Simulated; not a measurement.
Crystal: I.

```xyz
1
Lattice="0.0000 2.3656 3.9098 2.1922 0.0000 3.9098 2.1922 2.3656 0.0000" Properties=species:S:1:pos:R:3 pbc="T T T"
I     0.0000    0.0000    0.0000
```

Base run:

| Property | Result |
| --- | --- |
| Program | unnamed code |
| Functional | LDA |
| Potentials or basis | all-electron LAPW, scalar-relativistic |
| Cutoff | 161 eV |
| Density cutoff | 645 eV |
| Basis error allowed | 0.001 eV/atom |
| k mesh | 9 × 9 × 9 |
| Occupations | fermi-dirac, width 0.05 eV |
| Spin | no spin polarisation |

Its results: pressure -2.3 GPa.

After a change of settings the same cell gave: pressure 3.1 GPa. Which change was it?
A. functional from LDA to BLYP
B. functional from LDA to PBEsol
C. functional from LDA to r2SCAN

A.

BLYP binds less tightly than LDA, so the same cell stands under more pressure.

Caveats: an odd number of electrons without spin polarisation forces a metal; a magnetic or distorted state may lie lower.

Not every run made on this cell is shown here.

Time and hardware: 4 timed runs behind this took 7.9 to 14 s of wall time each, on one thread of various AMD EPYC, Arm Neoverse and Intel Xeon processors. For example: LDA band structure, 7.9 s; BLYP band structure, 14 s. This isn't a like-for-like benchmark. The hosts were shared, and the program was a development build.
